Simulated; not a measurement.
## NaCN under strains and displacements

All numbers below come from DFT PBEsol, scalar-relativistic, plane waves, PAW.

Plane waves to 420 eV, a k mesh through Γ of 8×8×8 on the computed 3-atom cell and Gaussian smearing (0.02 eV); no spin polarisation.

Reference cell:

```
CELL_PARAMETERS angstrom
-1.84283 2.80521 2.41487
1.84283 -2.80521 2.41487
1.84283 2.80521 -2.41487
ATOMIC_POSITIONS crystal
Na 0.01142 0.01142 0.00000
C 0.61613 0.11613 0.50000
N 0.37245 0.87245 0.50000
```

Each variant moves atoms of this cell by the vectors given, if any (Å), and then applies a symmetric strain (tensor components, Cartesian axes). The reference cell isn't relaxed at this level. Energies are per atom at zero smearing, counted from the lowest variant. Pressure is positive in compression.

1. strain (xx yy zz yz xz xy, %) 2.87 3.68 0.28 0.00 0.00 0.00; moves: Na1 (0.000, 0.000, 0.141); C2 (0.000, 0.000, -0.063); N3 (0.000, 0.000, -0.078)
2. strain (xx yy zz yz xz xy, %) -0.83 -1.00 -0.76 -0.50 0.01 -0.01; moves: Na1 (0.061, 0.045, 0.002); C2 (-0.047, -0.025, 0.028); N3 (-0.015, -0.020, -0.029)
3. strain (xx yy zz yz xz xy, %) 0.27 -0.98 -1.48 -0.48 0.10 -0.16; moves: Na1 (-0.012, -0.007, -0.005); C2 (0.030, 0.025, 0.014); N3 (-0.018, -0.018, -0.009)
4. strain (xx yy zz yz xz xy, %) -5.96 1.37 -1.29 0.00 -3.23 0.00; moves: Na1 (0.048, 0.000, -0.018); C2 (0.031, 0.000, -0.011); N3 (-0.079, 0.000, 0.028)
5. strain (xx yy zz yz xz xy, %) 4.50 1.57 1.43 1.67 0.62 -0.69; moves: Na1 (-0.007, 0.042, 0.021); C2 (0.025, 0.084, -0.054); N3 (-0.018, -0.126, 0.033)
6. no strain; moves: C2 (0.014, -0.041, -0.079)
7. no strain; moves: N3 (0.000, 0.000, 0.090)
8. strain (xx yy zz yz xz xy, %) 4.35 4.47 1.41 0.00 0.00 0.00; moves: Na1 (0.000, 0.000, 0.209); C2 (0.000, 0.000, -0.075); N3 (0.000, 0.000, -0.134)
9. strain (xx yy zz yz xz xy, %) 2.80 3.92 4.56 1.00 -0.36 0.04; moves: Na1 (0.104, -0.081, 0.035); C2 (-0.048, -0.090, 0.036); N3 (-0.055, 0.171, -0.071)

Problem. Order the variants by energy, lowest first.

Solution. 3 (0.0 meV/atom), 1 (20.0 meV/atom), 2 (40.1 meV/atom), 5 (48.3 meV/atom), 4 (62.7 meV/atom), 8 (115.5 meV/atom), 6 (116.1 meV/atom), 7 (162.3 meV/atom), 9 (450.4 meV/atom). Neighbours within 1 meV/atom are level.

Problem. Order them by pressure, highest first.

Solution. 7 (12.82 GPa), 6 (10.60 GPa), 4 (9.13 GPa), 5 (3.38 GPa), 3 (-1.57 GPa), 1 (-3.62 GPa), 2 (-5.98 GPa), 8 (-8.75 GPa), 9 (-15.77 GPa).

Run times: 9 timed runs behind this (PBEsol single point; inputs of 3 atoms) took 3.5 to 13 s of wall time each (median 8.5 s), on one thread (processor not recorded). The program was a development build.
